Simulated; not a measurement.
# SrAlGe: compression at zero temperature

The task here is to estimate one member of a computed series from the others.

Method: DFT PBEsol, scalar-relativistic, plane waves, PAW.

## Starting point

It takes space group P-6m2 (No. 187, hexagonal). Conventional cell: a = 4.297 Å, b = 4.297 Å, c = 4.779 Å, α = 90.00°, β = 90.00°, γ = 120.00°. Sr (site symmetry -6m2) has 6 Al at 3.44 Å and 6 Ge at 3.44 Å as nearest neighbours. Around Al (site symmetry -6m2) lie 3 Ge at 2.48 Å. Ge (site symmetry -6m2) has 3 Al at 2.48 Å as nearest neighbours.

Coordinates:

```
Sr Al Ge
1.0
     4.29652    0.00000    0.00000
    -2.14826    3.72090    0.00000
     0.00000    0.00000    4.77902
Sr Al Ge
1 1 1
Direct
  0.00000 0.00000 0.00000
  0.66667 0.33333 0.50000
  0.33333 0.66667 0.50000
```

The structure comes from the Materials Project (structure only).

Set-up of the first run:

(A quick probe on a coarse mesh, which set the mesh and smearing, is not shown.)

input.yaml

```yaml
crystal:
  lattice:
    - [4.2965194819, 0.0, 0.0]
    - [-2.148259741, 3.7208950192, 0.0]
    - [0.0, 0.0, 4.77902219]
  atoms:
    - { symbol: Sr, position: [0.0, 0.0, 0.0] }
    - { symbol: Al, position: [0.66666667, 0.33333333, 0.5] }
    - { symbol: Ge, position: [0.33333333, 0.66666667, 0.5] }
basis:
  ecutwfc: 420
kpoints:
  mp_grid: { grid: [12, 12, 10] }
hamiltonian:
  xc: pbesol
scf:
  occupations: { method: gaussian, width: 0.1 }
output:
  forces: true
  stress: true
  eigenvalues: true
relax:
  adjacent_minimum: "off"
  f_tol: 0.005
  max_steps: 80
  cell: { stress_tol: 0.05 }
```

Among the steps run: Full relaxation; Target pressure -3 GPa; Target pressure 3 GPa; Relaxing at 8 GPa; 15 GPa; 30 GPa; 60 GPa.

One of the session's tables, all rows but one given; the rest of the session is left out.

Lengths are those of the vectors of the cell that was run:

| P (GPa) | V (Å³/atom) | a (Å) | b (Å) | c (Å) | ΔH (eV/atom) |
| --- | --- | --- | --- | --- | --- |
| -3 | 26.53 | 4.357 | 4.357 | 4.841 | -0.478 |
| 0 | 24.66 | 4.288 | 4.288 | 4.646 | 0.000 |
| 3 | 23.34 | 4.238 | 4.238 | 4.503 | 0.449 |
| 8 | ? | ? | ? | ? | ? |
| 15 | 20.10 | 4.111 | 4.111 | 4.121 | 2.062 |
| 30 | 17.81 | 4.025 | 4.025 | 3.807 | 3.830 |
| 60 | 14.36 | 4.224 | 4.224 | 2.788 | 6.692 |

Q: Estimate the row for P (GPa) = 8 from the others.

Worked estimate for «V (Å³/atom)». A straight line through the neighbours (3, 23.34) and (15, 20.10) gives 23.34 + (20.10 − 23.34) × (8 − 3) / (15 − 3) = 21.99; a parabola fitted to 4 rows on both sides gives 21.87.

As computed: V (Å³/atom): 21.72; a (Å): 4.174; b (Å): 4.174; c (Å): 4.318; ΔH (eV/atom): 1.151. In «V (Å³/atom)» the line misses by +0.27 and the parabola by +0.15.

ΔH is E + PV over the energy at zero pressure; a, b and c are the vectors of the computed cell. 

Time and hardware: 8 timed runs behind this (inputs of 3 atoms) took 3.2 s to 3 min of wall time each (median 71 s), on one thread (processor not recorded). For example: PBEsol single point, 3.2 s; PBEsol cell relaxation, 73 s. Each time covers all that its run computed. The program was a development build.
